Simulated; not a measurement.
Lattice vibrations of Fe3Si at Γ

All numbers below come from DFT PBE, scalar-relativistic, plane waves, PAW. Settings: 420 eV plane-wave cutoff, Γ-centred 14×14×14 mesh, Gaussian smearing of 0.20 eV. Collinear spin, site moments 2.5, 1.3, 1.3, -0.1 μB. Phonons by linear response, acoustic sum rule imposed.

Equilibrium structure at this level:
```
Fe Si
1.0
     0.00000    2.79993    2.79993
     2.79993    0.00000    2.79993
     2.79993    2.79993    0.00000
Fe Si
3 1
Direct
  0.50000 0.50000 0.50000
  0.25000 0.25000 0.25000
  0.75000 0.75000 0.75000
  0.00000 0.00000 0.00000
```

It was relaxed at this level from a cell as deposited in COD. In a metal, frequencies depend on the k mesh and the smearing, soft modes most.

Optical modes at Γ:
```tsv
frequency (THz)	degeneracy
7.68	3
7.82	3
9.92	3
```

All 9 optical modes at Γ are real: no displacement of atoms at fixed cell lowers the energy to second order. Strains and modes at other wave vectors aren't tested by this run.

The PBE phonon run behind this took 20 min on one thread of Intel Xeon at 2.5 GHz (Skylake/Cascade Lake), with a peak memory of 1.6 GiB. Command: `dft run input.yaml --threads 1 --pin off --max-ram 2560MiB --backend cpu --events-out ev --progress --plain --runs-dir out`. The host was shared, and the program was a development build.
